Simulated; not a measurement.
SO2 (from a published structure) was relaxed with 3 functionals in a PAW code, cell and atoms free, the symmetry of the start kept (meshes: PBE-D3(BJ) 4×6×6, r2SCAN+rVV10 4×6×6, PBE-D4 4×6×6). Computed at 0 K without zero-point motion; spin polarisation is off.

The PBE-D3(BJ) result:
Space group Aea2 (No. 41). a = 6.092 Å, b = 5.912 Å, c = 6.182 Å, α = 90.00°, β = 90.00°, γ = 90.00°
```
atom  site  symmetry       x       y       z
   S    4a       ..2  0.0000  0.5000  0.4964
   O    8b         1  0.1387  0.1537  0.1198
```

The symmetry is Aea2 (No. 41, orthorhombic); a = 6.092 Å, b = 5.912 Å, c = 6.182 Å in the conventional setting, 18.55 Å³ an atom. S is surrounded by 2 O at 1.46 Å; O is surrounded by 1 S at 1.46 Å.

Question: Order the functionals by the relaxed volume, smallest first.
A. PBE-D3(BJ)
B. PBE-D4
C. r2SCAN+rVV10

Answer: C (16.92 Å³/atom), B (18.42 Å³/atom), A (18.55 Å³/atom).

Question: What lattice does PBE-D4 give?

Answer: a = 6.080 Å, b = 5.890 Å, c = 6.171 Å; the volume differs by -0.7 % from PBE-D3(BJ)'s. Around S lie 2 O at 1.46 Å; around O lie 1 S at 1.46 Å.

Question: How does the cell change with r2SCAN+rVV10?

Answer: a = 5.855 Å, b = 5.790 Å, c = 5.991 Å; the volume differs by -8.8 % from PBE-D3(BJ)'s. S is surrounded by 2 O at 1.44 Å; O is surrounded by 1 S at 1.44 Å.
